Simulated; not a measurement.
Take a crystal in which Zn has been replaced by Ti on all its sites, with the cell rescaled by a rough guess (in some cases also distorted within its space group) and nothing relaxed:

```
CELL_PARAMETERS angstrom
0.00000 2.46981 2.46981
2.46981 0.00000 2.46981
2.46981 2.46981 0.00000
ATOMIC_POSITIONS crystal
Ti 0.00000 0.00000 0.00000
O 0.50000 0.50000 0.50000
```

Computed with DFT PBE, scalar-relativistic, plane waves, PAW.

Cutoff 420 eV; k points 14×14×14 on the computed 2-atom cell (Γ-centred); Gaussian smearing, width 0.10 eV; collinear spin from starting moments 0.92 0 μB.

**Question.** Will this cell want to expand or contract, and how hard?

**Answer.** The pressure is -31.2 GPa (positive in compression), so the cell would contract.

**Question.** Is it a metal on this mesh?

**Answer.** Yes, a band crosses the Fermi level.

**Question.** What is its energy against the elements in their standard states?

**Answer.** -1.421 eV/atom at this unrelaxed geometry, with the elements in the same functional.

**Question.** What moments result?

**Answer.** Ti1 1.15, O2 0.04 μB.

Time and hardware: 3 timed runs behind this (inputs of 2 atoms) needed 5.6 to 39 s of wall time each, on 1 to 4 threads (processor not recorded). For example: PBE single point, 10 s on one thread. The program was a development build.
